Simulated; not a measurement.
# IrO2 (Pa-3): relaxation of cell and atoms with revPBE+D3(BJ)

Aim: the relaxation of cell and atoms of IrO2 with revPBE+D3(BJ).

All numbers are computed with an electronic-structure code; they aren't measurements. Logs are shortened: lines on timing, memory, paths and dates and some standing lists are left out, and cuts for length are marked.

## Step 1: The structure

It takes space group Pa-3 (No. 205, cubic). Conventional cell: a = 4.903 Å, b = 4.903 Å, c = 4.903 Å, α = 90.00°, β = 90.00°, γ = 90.00°. Ir (site symmetry -3) has 6 O at 2.01 Å as nearest neighbours. O (site symmetry 3) is surrounded by 3 Ir at 2.01 Å.

Measurements of this composition are mostly on another form, of space group No. 136.

## Step 2: Relaxation of cell and atoms, revPBE+D3(BJ)

Contents of input.yaml:

```yaml
crystal:
  lattice:
    - [4.9033745779, 0.0, 0.0]
    - [0.0, 4.9033745779, 0.0]
    - [0.0, 0.0, 4.9033745779]
  atoms:
    - { symbol: Ir, position: [0.0, 0.0, 0.0] }
    - { symbol: Ir, position: [0.0, 0.5, 0.5] }
    - { symbol: Ir, position: [0.5, 0.0, 0.5] }
    - { symbol: Ir, position: [0.5, 0.5, 0.0] }
    - { symbol: O, position: [0.34986536, 0.34986536, 0.34986536] }
    - { symbol: O, position: [0.65013464, 0.84986536, 0.15013464] }
    - { symbol: O, position: [0.15013464, 0.65013464, 0.84986536] }
    - { symbol: O, position: [0.84986536, 0.15013464, 0.65013464] }
    - { symbol: O, position: [0.65013464, 0.65013464, 0.65013464] }
    - { symbol: O, position: [0.34986536, 0.15013464, 0.84986536] }
    - { symbol: O, position: [0.84986536, 0.34986536, 0.15013464] }
    - { symbol: O, position: [0.15013464, 0.84986536, 0.34986536] }
hamiltonian:
  xc: revpbe
  pseudopotentials: { kind: paw }
  dispersion: d3bj
kpoints:
  mp_grid: { grid: [6, 6, 6] }
scf:
  occupations: { method: fermi_dirac, width: 0.05 }
output:
  forces: true
  stress: true
  eigenvalues: true
relax:
  f_tol: 0.01
  max_steps: 40
  cell: { stress_tol: 0.05 }
```

Potentials or basis: built-in PAW.

The run is started by

```sh
dft run input.yaml --threads 4 --pin off --max-ram 11264MiB --backend cpu --events-out ev --progress --plain --runs-dir out
```

What it wrote:

```text
Warning: RAYON_NUM_THREADS=4 ignored (pool sized by the plan → 4); use --threads N
Engine: dft, x86_64-unknown-linux-gnu
Pseudopotentials: kind: paw
Pseudopotential: Ir, paw, valence charge 17, recommended cutoff 420 eV (normal), Ir.paw
Pseudopotential: O, paw, valence charge 6, recommended cutoff 420 eV (normal), O.paw
Functional definition: revPBE
  parameter kappa = 1.245
  parameter beta = 0.06672455060314922
  exchange = pbe_x(kappa = kappa, mu = beta*pi^2/3)
  correlation = pbe_c(beta = beta)
Crystal: 12 atoms, lattice volume = 117.892 Å³
Basis set: ecut = 420 eV, 2325 PW (Γ), exchange–correlation on 72×72×72 points (8 copies of the dense FFT grid, shifted against one another)
Bands: 70, of which v1, the nominal top of the filled ones, is band 58 counted from 1 (57 counted from 0)
Symmetry: 24 space group operations
Space group: Pa-3 (ITA 205), of the structure as read, at distance tolerance 4.9e-5 Å
k-points: 24 of 216
Non-local potential: Ir, projectors of the file, l = 0: 3, l = 1: 2, l = 2: 2, l = 3: 1
Non-local potential: O, projectors of the file, l = 0: 2, l = 1: 2, l = 2: 1
PAW form: soft (Blöchl's): semilocal exchange-correlation on the pseudo side does not see the compensation charge
PAW frozen core: Ir, regenerated for the run's functional, and the local potential with it (the file was generated under x = pbe(κ = 0.804, μ = 0.2195149727645171), c = pbe(β = 0.06672455060314922))
PAW frozen core: O, regenerated for the run's functional, and the local potential with it (the file was generated under x = pbe(κ = 0.804, μ = 0.2195149727645171), c = pbe(β = 0.06672455060314922))
PAW one-centre angular grid: Ir, 590 points (default); XC on 64 Gauss nodes
PAW one-centre angular grid: O, 110 points (default); XC on 64 Gauss nodes
Initial density: superposition of atomic densities (neutral atoms: chi_scale 0, normalization atom), corrected by the library's trained network
Initial wavefunctions: pseudopotential atomic-orbital guess
Functional: x = revpbe(κ = 1.245, μ = 0.2195149727645171), c = pbe(β = 0.06672455060314922)
SCF iter   1: F=—  HF=-52323.566889 eV  |F-HF|=—  |Δ(HF+E_count)|=         —  Δρ=6.90e-3  dr2=3.53e-2  ethr=1.77e-3  ⟨swp⟩=5.3  Hψ=5700  notcnv=0  defer=30
preconditioner: auto → Kerker (q_TF=auto, 2.721 Å⁻¹)  [metal: Δε(μ)=0.026 eV  Ē_g=10.875 eV  σ=0.050 eV  W_gap=0.13  n_scr=32 (ndim 8)  ℏωp=31.3 eV  f_vac=0.000  D(μ)=11.06/eV (n_scr^D=146)]
SCF iter   2: F=—  HF=-52323.566154 eV  |F-HF|=—  |Δ(HF+E_count)|=   7.35e-4  Δρ=3.30e-3  dr2=8.91e-3  ethr=3.04e-5  ⟨swp⟩=2.0  Hψ=2176  notcnv=0  defer=41
SCF iter   3: F=—  HF=-52323.565962 eV  |F-HF|=—  |Δ(HF+E_count)|=   1.92e-4  Δρ=4.83e-4  dr2=2.09e-4  ethr=7.68e-6  ⟨swp⟩=2.4  Hψ=2657  notcnv=0  defer=41
SCF iter   4: F=—  HF=-52323.566041 eV  |F-HF|=—  |Δ(HF+E_count)|=   7.94e-5  Δρ=1.14e-4  dr2=1.58e-5  ethr=1.80e-7  ⟨swp⟩=2.1  Hψ=2480  notcnv=0  defer=41
SCF iter   5: F=—  HF=-52323.566238 eV  |F-HF|=—  |Δ(HF+E_count)|=   1.96e-4  Δρ=3.74e-5  dr2=1.40e-6  ethr=1.37e-8  ⟨swp⟩=2.0  Hψ=2536  notcnv=0  defer=41
SCF iter   6: F=-52323.566239 eV  HF=-52323.566239 eV  |F-HF|=5.94e-8  |Δ(HF+E_count)|=   1.64e-6  Δρ=6.95e-6  dr2=4.46e-8  ethr=8.62e-11  ⟨swp⟩=8.7  Hψ=7662  notcnv=0
SCF 1 converged in 6 iterations: F = -52323.566239 eV  dr2 = 4.46e-8
relax step   1: F+E_penalty+E_count = -52323.56623924 eV  Δ(F+E_penalty+E_count) = +0.000e0 eV  max|allowed force component| = 1.149e-2 eV/Å  Δτ_max = 0.0000 Å  P = -1.554 GPa  Ω = 117.892 Å³  (6 SCF iters, dr2 threshold 1.00e-7 eV, accepted)
Crystal: 12 atoms, lattice volume = 117.326 Å³
Basis set: ecut = 420 eV, 2301 PW (Γ), exchange–correlation on 72×72×72 points (8 copies of the dense FFT grid, shifted against one another)
Initial density: handed on by an earlier stage of this run
Initial wavefunctions: those handed on with the density
iter 1 solved again at ethr=6.62e-7 eV; its pass at ethr=3.10e-3 eV (dr2=7.67e-4 eV) is discarded
SCF iter   1: F=—  HF=-52323.571950 eV  |F-HF|=—  |Δ(HF+E_count)|=         —  Δρ=9.06e-4  dr2=6.30e-4  ethr=6.62e-7  ⟨swp⟩=2.0  Hψ=6628  notcnv=0
preconditioner: auto → Kerker (q_TF=auto, 2.723 Å⁻¹)  [metal: Δε(μ)=0.023 eV  Ē_g=10.949 eV  σ=0.050 eV  W_gap=0.11  n_scr=32 (ndim 8)  ℏωp=31.4 eV  f_vac=0.000  D(μ)=10.99/eV (n_scr^D=146)]
SCF iter   2: F=—  HF=-52323.572025 eV  |F-HF|=—  |Δ(HF+E_count)|=   7.48e-5  Δρ=4.11e-4  dr2=1.40e-4  ethr=5.43e-7  ⟨swp⟩=2.0  Hψ=2590  notcnv=0
SCF iter   3: F=—  HF=-52323.572011 eV  |F-HF|=—  |Δ(HF+E_count)|=   1.38e-5  Δρ=8.85e-5  dr2=6.96e-6  ethr=1.21e-7  ⟨swp⟩=2.0  Hψ=2571  notcnv=0
[... 63 lines left out ...]
--- Per-component energies (eV) ---
  E_band       = -691.581662
  E_kinetic    = 3887.271802
  E_local      = -7682.035318  (includes V_loc(G=0)·N_el)
  E_nonlocal   = 670.454173
  E_hartree    = 2789.076770
  E_xc         = -1654.923452
  E_vxc        = -1941.760659  (∫ρ·V_xc dr)
  E_paw        = -38201.933345  (= ΣΔE_a)
  E_vpaw       = -1203.685180  (= ΣTr[D̂ρ^β])
  E_aug_tail   = 0.019982  (compensation charges beyond the density's cutoff)
  E_ewald      = -12124.827575
  E_disp       = -6.369161  (pairwise vdW)
  E_core_change = -0.216567  (= ΣΔE_core)
  E_smearing   = -0.086540  (= −TS)
  E_closure    = -0.000000  (closes the sum)
  Σ components = -52323.569232   (vs F -52323.569232, Δ=0.00e0)
--- Forces (eV/Å), atoms counted from 1 ---
  atom   1  Ir    -0.00000000    -0.00000000    -0.00000000
  atom   2  Ir    -0.00000000    -0.00000000     0.00000000
  atom   3  Ir     0.00000000    -0.00000000    -0.00000000
  atom   4  Ir    -0.00000000     0.00000000    -0.00000000
  atom   5  O      0.00010731     0.00010731     0.00010731
  atom   6  O     -0.00010731     0.00010731    -0.00010731
  atom   7  O     -0.00010731    -0.00010731     0.00010731
  atom   8  O      0.00010731    -0.00010731    -0.00010731
  atom   9  O     -0.00010731    -0.00010731    -0.00010731
  atom  10  O      0.00010731    -0.00010731     0.00010731
  atom  11  O      0.00010731     0.00010731    -0.00010731
  atom  12  O     -0.00010731     0.00010731     0.00010731
  max |Σ_I F_I| component: 2.89e-17 eV/Å
--- Stress (GPa, compression-positive) ---
       -0.001610       0.000000      -0.000000
        0.000000      -0.001610       0.000000
       -0.000000       0.000000      -0.001610
  P = ⅓ Tr σ = -0.0016 GPa (-0.016 kbar)
--- Band table (eV; the first three rows and the last of 24) ---
  k-point 0: bands = ["-76.9476", "-76.9452", "-76.9452", "-76.9452", "-33.9940", "-33.9940", "-33.9940", "-33.9585", "-33.9585", "-33.9473", "-33.9473", "-33.9473", "-33.5856", "-33.5739", "-33.5739", "-33.5739", "-5.1145", "-3.6727", "-3.6727", "-3.6727", "-2.8904", "-2.8904", "-2.8904", "-2.0791", "7.3054", "7.3054", "7.3054", "7.6923", "7.6923", "7.6923", "8.6610", "8.6610", "10.0820", "10.0820", "10.0820", "10.6297", "10.6297", "10.6297", "10.6470", "10.6470", "12.6046", "12.6046", "12.6046", "12.6081", "13.0912", "13.7668", "13.7668", "13.7668", "14.0236", "14.0236", "14.0795", "14.0795", "14.0795", "14.3726", "14.3726", "14.3726", "15.0058", "16.4339", "16.4339", "16.4339", "17.4936", "17.4936", "17.4936", "20.6704", "20.6704", "20.8197", "20.9452", "20.9452", "20.9452", "26.4718"]
  k-point 1: bands = ["-76.9475", "-76.9454", "-76.9453", "-76.9452", "-33.9917", "-33.9916", "-33.9915", "-33.9608", "-33.9577", "-33.9496", "-33.9494", "-33.9480", "-33.5849", "-33.5748", "-33.5743", "-33.5743", "-5.0079", "-3.6997", "-3.6315", "-3.6031", "-2.9899", "-2.9221", "-2.9196", "-2.1934", "7.4169", "7.4580", "7.5184", "7.7953", "7.8446", "7.8784", "8.5879", "8.7069", "9.4862", "9.6985", "9.9373", "10.1248", "10.3572", "11.0482", "11.1293", "11.2726", "11.9584", "12.2682", "12.2707", "12.4015", "12.8633", "13.4765", "13.6004", "13.8629", "14.1162", "14.1470", "14.1832", "14.1936", "14.3830", "14.4824", "14.7685", "14.8470", "15.0709", "16.3830", "16.3884", "16.4851", "17.5533", "17.6661", "17.6907", "20.3649", "20.5832", "20.7218", "20.7574", "20.8181", "21.2389", "25.8522"]
  k-point 2: bands = ["-76.9470", "-76.9459", "-76.9453", "-76.9453", "-33.9859", "-33.9854", "-33.9851", "-33.9673", "-33.9556", "-33.9552", "-33.9547", "-33.9500", "-33.5830", "-33.5772", "-33.5750", "-33.5749", "-4.7086", "-3.8842", "-3.5249", "-3.4469", "-3.1220", "-3.0045", "-2.9572", "-2.4819", "7.6479", "7.7988", "7.8916", "8.0657", "8.3703", "8.4899", "8.5803", "8.7948", "8.8297", "9.2612", "9.2877", "9.6111", "10.3246", "10.7280", "11.1522", "11.1652", "11.7251", "11.7825", "12.0673", "12.3508", "12.3952", "13.0917", "13.6226", "13.6768", "14.2757", "14.3835", "14.5039", "14.6102", "14.6650", "14.8805", "14.9568", "15.3072", "15.4730", "16.1716", "16.2142", "16.3297", "17.9615", "18.2016", "18.2959", "19.6059", "20.1481", "20.2472", "20.4118", "20.5439", "22.2873", "24.8174"]
  k-point 23: bands = ["-76.9459", "-76.9459", "-76.9459", "-76.9459", "-33.9909", "-33.9909", "-33.9909", "-33.9909", "-33.9453", "-33.9453", "-33.9453", "-33.9453", "-33.5765", "-33.5765", "-33.5765", "-33.5765", "-3.7291", "-3.7291", "-3.7291", "-3.7291", "-3.0779", "-3.0779", "-3.0779", "-3.0779", "7.4696", "7.4696", "7.4696", "7.4696", "8.1731", "8.1731", "8.1731", "8.1731", "10.8341", "10.8341", "10.8341", "10.8341", "11.6184", "11.6184", "11.6184", "11.6184", "11.6484", "11.6484", "11.6484", "11.6484", "12.4906", "12.4906", "12.4906", "12.4906", "13.3594", "13.3594", "13.3594", "13.3594", "14.3612", "14.3612", "14.3612", "14.3612", "16.9032", "16.9032", "16.9032", "16.9032", "17.9862", "17.9862", "17.9862", "17.9862", "20.7906", "20.7906", "20.7906", "20.7906", "25.9713", "25.9713"]
--- Relaxed structure (3 steps of the walk, 3 accepted, 2 SCFs on fresh bases) ---
  F+E_penalty+E_count = -52323.56923217 eV   max|allowed force component| = 1.073e-4 eV/Å   (the final SCF, on the basis selected at the relaxed cell)
  cell:  # Å, volume = 117.3040 Å³
    - [4.89520562568613, 1.6049416203226964e-34, 0.0]
    - [1.6450651608307637e-34, 4.89520562568613, 0.0]
    - [-6.419766481290785e-35, 0.0, 4.89520562568613]
  atoms:
    - { symbol: Ir, position: [3.6852245165064905e-21, 1.2898285807772715e-20, 1.1976979678646093e-20] }
    - { symbol: Ir, position: [3.685224516506499e-21, 0.49999999999999994, 0.49999999999999994] }
    - { symbol: Ir, position: [0.49999999999999994, 1.2898285807772715e-20, 0.49999999999999994] }
    - { symbol: Ir, position: [0.49999999999999994, 0.49999999999999994, 1.1976979678646093e-20] }
    - { symbol: O, position: [0.34966312042252107, 0.34966312042252107, 0.34966312042252107] }
    - { symbol: O, position: [0.6503368795774789, 0.849663120422521, 0.1503368795774789] }
    - { symbol: O, position: [0.1503368795774789, 0.6503368795774789, 0.849663120422521] }
    - { symbol: O, position: [0.849663120422521, 0.1503368795774789, 0.6503368795774789] }
    - { symbol: O, position: [0.6503368795774789, 0.6503368795774789, 0.6503368795774789] }
    - { symbol: O, position: [0.34966312042252107, 0.1503368795774789, 0.849663120422521] }
    - { symbol: O, position: [0.849663120422521, 0.34966312042252107, 0.1503368795774789] }
    - { symbol: O, position: [0.1503368795774789, 0.849663120422521, 0.34966312042252107] }
```

It took 24 s on 4 threads of Intel Xeon Platinum 8259CL at 2.50GHz (Skylake/Cascade Lake), shared host; peak memory 0.65 GiB.

What came out:

- Free energy: -52323.5692 eV
- Relaxed volume: 9.78 Å³/atom
- Relaxed cell: a = 4.895 Å, b = 4.895 Å, c = 4.895 Å, α = 90.00°, β = 90.00°, γ = 90.00°
- Space group after relaxing (to 0.05 Å): Pa-3 (No. 205)
- Energy gained by relaxing: 0.2 meV/atom
- Ionic steps: 5
- Pressure after relaxing: 0.0 GPa
- Band gap on the k mesh: none (metal or under the smearing width)

The path:
| step | energy change (eV) | largest force (eV/Å) | volume (Å³) |
| --- | --- | --- | --- |
| 1 | 0.0000 | 0.0199 | 117.89 |
| 2 | -0.0058 | 0.0042 | 117.33 |
| 3 | -0.0034 | 0.0042 | 117.33 |
| 4 | -0.0036 | 0.0002 | 117.30 |
| 5 | -0.0030 | 0.0002 | 117.30 |

Final structure:
```
Ir O
1.0
     4.89521    0.00000    0.00000
     0.00000    4.89521    0.00000
     0.00000    0.00000    4.89521
Ir O
4 8
Direct
  0.00000 0.00000 0.00000
  0.00000 0.50000 0.50000
  0.50000 0.00000 0.50000
  0.50000 0.50000 0.00000
  0.34966 0.34966 0.34966
  0.65034 0.84966 0.15034
  0.15034 0.65034 0.84966
  0.84966 0.15034 0.65034
  0.65034 0.65034 0.65034
  0.34966 0.15034 0.84966
  0.84966 0.34966 0.15034
  0.15034 0.84966 0.34966
```

Caveat: the plane-wave basis is chosen anew once the cell has moved, so the energies of steps on either side of that aren't comparable; the pressure holds a Pulay correction of +0.8 GPa for the finite cutoff; pairwise dispersion overbinds metals, which lowers pressure and volume; the PAW data sets come from PBE, with cores solved anew for the run's functional, which leaves a small shift of forces and pressure. Spin-orbit coupling is left out, which matters for the levels of Ir.
